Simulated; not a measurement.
**MgZnO2: further runs on a relaxed guess**

The task, for MgZnO2: see whether it has a gap, which orbitals make up the states near it and how charge is shared, tighten the relaxation, compute its phonons and get the carriers' masses.

Program: an electronic-structure code. Level of theory: DFT PBE, scalar-relativistic, plane waves, PAW. These are calculated values, not measurements.

2 further runs of the same task are left out: 1 that didn't finish, 1 set aside as unsound or not needed.

### 1 The structure to begin with

It takes space group R-3m (No. 166, trigonal). Conventional cell: a = 3.042 Å, b = 3.042 Å, c = 14.805 Å, α = 90.00°, β = 90.00°, γ = 120.00°. Mg (site symmetry -3m) has 6 O at 2.12 Å as nearest neighbours. Zn (site symmetry -3m) has 6 O at 2.17 Å as nearest neighbours. O (site symmetry 3m) has 3 Mg at 2.12 Å and 3 Zn at 2.17 Å as nearest neighbours.

Structure file:

```cif
data_structure
_symmetry_space_group_name_H-M 'R-3m:H'
_symmetry_Int_Tables_number 166
_cell_length_a 3.0417
_cell_length_b 3.0417
_cell_length_c 14.8050
_cell_angle_alpha 90.000
_cell_angle_beta 90.000
_cell_angle_gamma 120.000
_cell_volume 118.62
loop_
_atom_site_label
_atom_site_type_symbol
_atom_site_symmetry_multiplicity
_atom_site_Wyckoff_symbol
_atom_site_fract_x
_atom_site_fract_y
_atom_site_fract_z
_atom_site_occupancy
Mg1 Mg 3 a 0.00000 0.00000 0.00000 1
Zn1 Zn 3 b 0.66667 0.33333 0.83333 1
O1 O 6 c 0.33333 0.66667 0.91924 1
```

At a tolerance of 0.02 Å it has space group R-3m (No. 166); it has 9.89 Å³/atom, an uncorrected energy of -1.98 eV/atom over the elements.

### 2 Electronic structure at the relaxed geometry

File input.yaml:

```yaml
crystal:
  lattice:
    - [1.5208355626, 0.8780548215, 4.935007874]
    - [-1.5208355626, 0.8780548215, 4.935007874]
    - [0.0, -1.7561096429, 4.935007874]
  atoms:
    - { symbol: Mg, position: [0.0, 0.0, 0.0] }
    - { symbol: Zn, position: [0.5, 0.5, 0.5] }
    - { symbol: O, position: [0.2525685124, 0.2525685124, 0.2525685124] }
    - { symbol: O, position: [0.7474314876, 0.7474314876, 0.7474314876] }
basis:
  ecutwfc: 420
kpoints:
  mp_grid: { grid: [12, 12, 12] }
  band_path:
    path:
      - [[0.0, 0.0, 0.0], [0.5, 0.5, 0.5], [0.81222877, 0.18777123, 0.5]]
      - [[0.5, -0.18777123, 0.18777123], [0.5, 0.0, 0.0], [0.0, 0.0, 0.0], [0.34388561, -0.34388561, 0.0]]
      - [[0.65611439, 0.0, 0.34388561], [0.5, 0.0, 0.5], [0.0, 0.0, 0.0]]
    npoints: 14
hamiltonian:
  xc: pbe
scf:
  occupations: { method: gaussian, width: 0.02 }
  n_extra_bands: 10
output:
  forces: true
  stress: true
  eigenvalues: true
  populations: true
  dos: { projected: true, de: 0.02, nscf_kmesh: { grid: [18, 18, 18] } }
  bader: true
  write_density: true
  write_potential: true
  elf: true
  volumetric_format: npy
```

Started as:

```console
$ dft run input.yaml --threads 1 --pin off --max-ram 2560MiB --backend cpu --events-out ev --progress --plain --runs-dir out
```

Log:

```text
Warning: RAYON_NUM_THREADS=1 ignored (pool sized by the plan → 1); use --threads N
basis.fft_grid_basis auto: the FFT boxes are laid along the combinations [[1, -1, 0], [0, 1, 0], [0, -1, 1]] of the cell's own vectors, 3.042, 5.238 and 3.042 Å long. The dense box has 24×36×24 points. Along the cell's own vectors, as sized, it would have 36×36×36, 2.25 times as many. Of the 12 symmetry operations that the crystal satisfies within crystal.symmetry.tolerance (time reversal apart; of a slab, those that keep its plane) the dense box along the cell's own vectors carries 12, and the one as laid loses 8 of those. basis.fft_grid_basis: typed keeps the cell's own vectors: state it where this run's energies or levels are differenced outside the engine with another run's, or held beside a run that keeps those vectors. Those combinations have planes normal to reciprocal vector 3, as the cell's own vectors have. Each planar average written beside output.write_density, output.write_potential has a row for each plane of the box: 24. The volumetric files lie along those combinations, not along the cell's own vectors: a cube or XSF file states them, and fields.json those of NumPy files.
scf.n_extra_bands = 10 over 17 filled bands (N_el = 34.0): the run solves 27 bands
Engine: dft, aarch64-unknown-linux-gnu
Pseudopotentials: kind: paw
Pseudopotential: Mg, paw, valence charge 10, recommended cutoff 420 eV (normal), Mg.paw
Pseudopotential: Zn, paw, valence charge 12, recommended cutoff 420 eV (normal), Zn.paw
Pseudopotential: O, paw, valence charge 6, recommended cutoff 420 eV (normal), O.paw
Functional definition: PBE
  parameter kappa = 0.804
  parameter beta = 0.06672455060314922
  exchange = pbe_x(kappa = kappa, mu = beta*pi^2/3)
  correlation = pbe_c(beta = beta)
Crystal: 4 atoms, lattice volume = 39.541 Å³
Basis set: ecut = 420 eV, 779 PW (Γ), FFT grids on a1−a2, a2, −a2+a3, exchange–correlation on 48×72×48 points (8 copies of the dense FFT grid, shifted against one another)
Bands: 27, of which v1, the nominal top of the filled ones, is band 17 counted from 1 (16 counted from 0)
Symmetry: 12 space group operations
Space group: R-3m (ITA 166), of the structure as read, at distance tolerance 3.4e-5 Å
k-points: 189 of 1728
Non-local potential: Mg, projectors of the file, l = 0: 3, l = 1: 2, l = 2: 1
Non-local potential: Zn, projectors of the file, l = 0: 2, l = 1: 2, l = 2: 3, l = 3: 1
Non-local potential: O, projectors of the file, l = 0: 2, l = 1: 2, l = 2: 1
PAW form: soft (Blöchl's): semilocal exchange-correlation on the pseudo side does not see the compensation charge
PAW one-centre angular grid: Mg, 110 points (default); XC on 64 Gauss nodes
PAW one-centre angular grid: Zn, 590 points (default); XC on 64 Gauss nodes
PAW one-centre angular grid: O, 110 points (default); XC on 64 Gauss nodes
Initial density: superposition of atomic densities (neutral atoms: chi_scale 0, normalization atom), corrected by the library's trained network
Initial wavefunctions: pseudopotential atomic-orbital guess
Functional: x = pbe(κ = 0.804, μ = 0.2195149727645171), c = pbe(β = 0.06672455060314922)
SCF iter   1: F=—  HF=-6380.692099 eV  |F-HF|=—  |Δ(HF+E_count)|=         —  Δρ=7.46e-4  dr2=9.69e-5  ethr=1.77e-3  ⟨swp⟩=6.0  Hψ=23669  notcnv=0  defer=38
preconditioner: auto → none  [insulator: Δε(μ)=2.420 eV  Ē_g=18.231 eV  σ=0.020 eV  W_gap=1.00  n_scr=16 (ndim 8)  ℏωp=30.1 eV  f_vac=0.000  D(μ)=0.00/eV (n_scr^D=0)  ε∞_Penn≈3.7]
SCF iter   2: F=—  HF=-6380.693421 eV  |F-HF|=—  |Δ(HF+E_count)|=   1.32e-3  Δρ=4.20e-4  dr2=3.16e-5  ethr=2.85e-7  ⟨swp⟩=2.9  Hψ=12004  notcnv=0  defer=287
SCF iter   3: F=—  HF=-6380.693489 eV  |F-HF|=—  |Δ(HF+E_count)|=   6.87e-5  Δρ=1.62e-4  dr2=5.07e-6  ethr=9.30e-8  ⟨swp⟩=2.0  Hψ=6732  notcnv=0  defer=287
SCF iter   4: F=—  HF=-6380.693506 eV  |F-HF|=—  |Δ(HF+E_count)|=   1.62e-5  Δρ=7.39e-5  dr2=1.16e-6  ethr=1.49e-8  ⟨swp⟩=2.0  Hψ=7159  notcnv=0  defer=287
iter 5 did not close the SCF: its close was put off for the readings that it lacked (scf_convergence_deferred on its scf_iter line)
SCF iter   5: F=-6380.693505 eV  HF=-6380.693505 eV  |F-HF|=2.74e-8  |Δ(HF+E_count)|=   5.91e-7  Δρ=1.69e-5  dr2=5.35e-8  ethr=3.41e-9  ⟨swp⟩=2.0  Hψ=6782  notcnv=0  defer=287
SCF iter   6: F=-6380.693505 eV  HF=-6380.693505 eV  |F-HF|=8.17e-10  |Δ(HF+E_count)|=  4.24e-10  Δρ=2.66e-6  dr2=1.59e-9  ethr=1.57e-10  ⟨swp⟩=8.5  Hψ=31331  notcnv=0
SCF 1 converged in 6 iterations: F = -6380.693505 eV  dr2 = 1.59e-9
NSCF: frozen V_eff on 101 k-points
NSCF: frozen V_eff on 580 k-points
SCF converged after 6 iterations
Free energy (F): -6380.693505 eV
Harris-Foulkes:  -6380.693505 eV  (|F-HF|=8.17e-10)
Internal energy: -6380.693505 eV  (E = F + TS)
E sigma→0 (E₀):  -6380.693505 eV
Fermi energy:    9.843399 eV
--- Per-component energies (eV) ---
  E_band       = -227.311390
  E_kinetic    = 560.659639
  E_local      = -3365.456790  (includes V_loc(G=0)·N_el)
  E_nonlocal   = 812.390949
  E_hartree    = 1275.544684
  E_xc         = -314.714425
  E_vxc        = -279.218482  (∫ρ·V_xc dr)
  E_paw        = -2442.712706  (= ΣΔE_a)
  E_vpaw       = -506.782219  (= ΣTr[D̂ρ^β])
  E_aug_tail   = 0.004487  (compensation charges beyond the density's cutoff)
  E_ewald      = -2906.409342
  E_smearing   = -0.000000  (= −TS)
  E_closure    = 0.000000  (closes the sum)
  Σ components = -6380.693505   (vs F -6380.693505, Δ=0.00e0)
--- Forces (eV/Å), atoms counted from 1 ---
  atom   1  Mg     0.00000000     0.00000000     0.00000000
  atom   2  Zn     0.00000000     0.00000000     0.00000000
  atom   3  O     -0.00000000     0.00000000     0.00062942
  atom   4  O      0.00000000    -0.00000000    -0.00062942
  max |Σ_I F_I| component: 5.78e-19 eV/Å
--- Stress (GPa, compression-positive) ---
       -0.010180       0.000000       0.000000
        0.000000      -0.010180       0.000000
        0.000000       0.000000       0.006303
  P = ⅓ Tr σ = -0.0047 GPa (-0.047 kbar)
--- Band table (eV; the first three rows and the last of 189) ---
  k-point 0: bands = ["-64.2464", "-31.0160", "-30.9796", "-30.9796", "-9.0582", "-7.7863", "2.5902", "3.8235", "3.8235", "4.4169", "4.4169", "5.0109", "7.9935", "7.9935", "8.0158", "8.3164", "8.3164", "11.0549", "15.1081", "19.6452", "22.6647", "22.6647", "24.9627", "24.9627", "24.9911", "27.3278", "28.4474"]
  k-point 1: bands = ["-64.2461", "-31.0153", "-30.9830", "-30.9804", "-8.9923", "-7.7698", "2.6913", "3.8071", "3.8464", "4.3902", "4.4029", "5.0069", "7.5105", "7.7696", "7.9481", "8.2793", "8.3158", "11.5619", "15.4622", "19.5563", "21.9331", "22.7590", "23.8635", "25.0025", "25.0860", "28.1713", "28.5722"]
  k-point 2: bands = ["-64.2453", "-31.0135", "-30.9924", "-30.9825", "-8.8055", "-7.7251", "2.9630", "3.7793", "3.8989", "4.2833", "4.3793", "4.9880", "6.7230", "7.0968", "7.8022", "8.1989", "8.2589", "12.5897", "16.3296", "19.2693", "20.7023", "22.4003", "22.9614", "24.8700", "25.1062", "26.4286", "29.2515"]
  k-point 188: bands = ["-64.2464", "-31.0162", "-30.9796", "-30.9796", "-8.4896", "-8.4632", "3.4869", "3.8524", "3.8524", "4.4216", "4.4216", "5.5360", "5.6084", "7.6408", "7.6408", "8.6318", "8.6318", "13.3679", "14.3099", "20.6589", "20.9347", "23.0972", "23.0972", "25.6026", "25.6026", "27.1540", "27.1540"]
--- Löwdin populations: 4 sites ---
  site symbol       q [e]
     0     Mg      8.4696
     1     Zn     10.6103
     2      O      7.3044
     3      O      7.3044
  spilling = 0.009154 (of n_electrons = 34.000000)
--- Bader charges: 4 sites ---
  site symbol  charge [e]  shift [e]
     0     Mg      1.7228     0.0038
     1     Zn      1.2404     0.0044
     2      O     -1.4816     0.0041
     3      O     -1.4816     0.0041
  estimated error of the sums over rays = 3.5e-4 e
```

Run time: 46 s. Hardware: 1 thread of Arm Neoverse V2, shared host; peak memory 0.57 GiB.

Per atom:

| atom | Löwdin electrons | Bader charge (e) | Bader volume (Å³) |
| --- | --- | --- | --- |
| Mg1 | 8.47 | +1.72 | 4.7 |
| Zn2 | 10.61 | +1.24 | 9.1 |
| O3 | 7.30 | -1.48 | 12.9 |
| O4 | 7.30 | -1.48 | 12.9 |

The Löwdin counts miss 0.31 of the 34 electrons, which the atomic orbitals do not span, so they are no charges.

From bands.tsv, the levels nearest the gap at the path's corners, in eV from the valence-band top:

| point | band 14 | band 15 | band 16 | band 17 | band 18 | band 19 |
| --- | --- | --- | --- | --- | --- | --- |
| Γ | -0.64 | -0.62 | -0.31 | -0.31 | 2.42 | 6.48 |
| T | -0.99 | -0.99 | 0.00 | 0.00 | 4.74 | 5.68 |
| H2 | -2.51 | -2.49 | -0.91 | -0.71 | 7.33 | 9.12 |
| H0 | -2.51 | -2.49 | -0.91 | -0.71 | 7.33 | 9.12 |
| L | -2.55 | -1.62 | -1.18 | -0.61 | 6.92 | 8.02 |
| Γ | -0.64 | -0.62 | -0.31 | -0.31 | 2.42 | 6.48 |
| S0 | -2.81 | -2.33 | -0.91 | -0.74 | 7.39 | 9.11 |
| S2 | -2.81 | -2.33 | -0.91 | -0.74 | 7.39 | 9.11 |
| F | -1.98 | -1.94 | -0.23 | -0.14 | 6.10 | 6.45 |
| Γ | -0.64 | -0.62 | -0.31 | -0.31 | 2.42 | 6.48 |

Highest filled and lowest empty level along the path:

```
distance (1/Å)  highest filled (eV)  lowest empty (eV)
          0.00                -0.31               2.42
          0.18                -0.22               2.85
          0.36                -0.09               3.73
          0.55                -0.01               4.56
          0.82                -0.03               4.89
          1.19                -0.32               5.68
          1.56                -0.59               6.46
          1.93                -0.71               7.33
          2.09                -0.77               7.51
          2.31                -0.89               7.35
          2.54                -0.71               7.03
          2.79                -0.61               6.86
          3.13                -0.56               5.84
          3.48                -0.39               4.12
          3.83                -0.31               2.53
          4.22                -0.23               3.42
          4.62                -0.09               5.55
          5.03                -0.32               7.23
          5.33                -0.74               7.39
          5.52                -0.54               6.99
          5.70                -0.28               6.50
          5.89                -0.16               6.15
          6.16                -0.14               5.96
          6.52                -0.18               5.26
          6.88                -0.26               3.69
          7.25                -0.31               2.42
```

States per cell in windows of 1 eV, from dos.tsv and pdos.tsv (zero at the valence-band top):

```
from  to  total  Zn 4s  Zn 3d  O 2p
  -5  -4   7.37   0.08   5.87  1.32
  -4  -3   3.13   0.19   1.59  1.23
  -3  -2   2.38   0.02   0.39  1.79
  -2  -1   2.83   0.01   0.24  2.46
  -1   0   3.62   0.00   0.50  3.03
   0   1   0.01   0.00   0.00  0.01
   1   2   0.00   0.00   0.00  0.00
   2   3   0.01   0.00   0.00  0.00
   3   4   0.08   0.02   0.00  0.02
   4   5   0.22   0.08   0.00  0.06
   5   6   0.53   0.27   0.00  0.14
   6   7   1.07   0.58   0.00  0.20
   7   8   0.91   0.23   0.00  0.11
```

A further 15 or so states lie below the table's range.

Axes a, b and c in the maps are those of this run's conventional cell (a, b, c = 3.042, 3.042, 14.805 Å).

Density in a lattice plane of the grid's cell (edges 3.04 and 14.81 Å, at 0.000 of the third edge), which holds Mg and Zn and O.

Values in e/Å³, 12 rows by 6 columns:
```
 0.07  0.12  0.33  0.56  0.33  0.12
 0.14  0.15  0.27  0.46  0.28  0.15
 7.42  2.93  0.35  0.12  0.35  2.93
 0.17  0.14  0.13  0.17  0.12  0.14
 0.14  0.16  0.33  0.55  0.33  0.16
41.84  5.07  0.30  0.11  0.30  5.07
 0.14  0.16  0.33  0.55  0.33  0.16
 0.17  0.14  0.12  0.17  0.13  0.14
 7.42  2.93  0.35  0.12  0.35  2.93
 0.14  0.15  0.28  0.46  0.27  0.15
 0.07  0.12  0.33  0.56  0.33  0.12
31.42  5.06  0.13  0.12  0.13  5.06
```
Columns run along the first of these edges and rows up along the second, over one cell in 6 and 12 even steps from the bottom left corner. Atoms in the plane (fractional): Mg at (0.00, 0.00), Zn at (1.00, 0.50), O at (1.00, 0.25), O at (0.00, 0.75).

ELF in the same plane.

Ten even steps from '0' (0.00) to '9' (0.81):
```
104740
014641
001110
961116
396169
992029
100000
016861
112521
001110
112521
016861
100000
992029
396169
961116
001110
014641
104740
240104
```
Columns run along the first of these edges and rows up along the second, over one cell in 6 and 20 even steps from the bottom left corner. Atoms in the plane (fractional): Mg at (0.00, 0.00), Zn at (1.00, 0.50), O at (1.00, 0.25), O at (0.00, 0.75).

Both are smooth fields of the valence electrons: close to the nuclei they are not physical.

Outside the cores ELF peaks at 0.83 in the shell around O, 0.6 Å from O.

(Continued in part 2 of 3.)
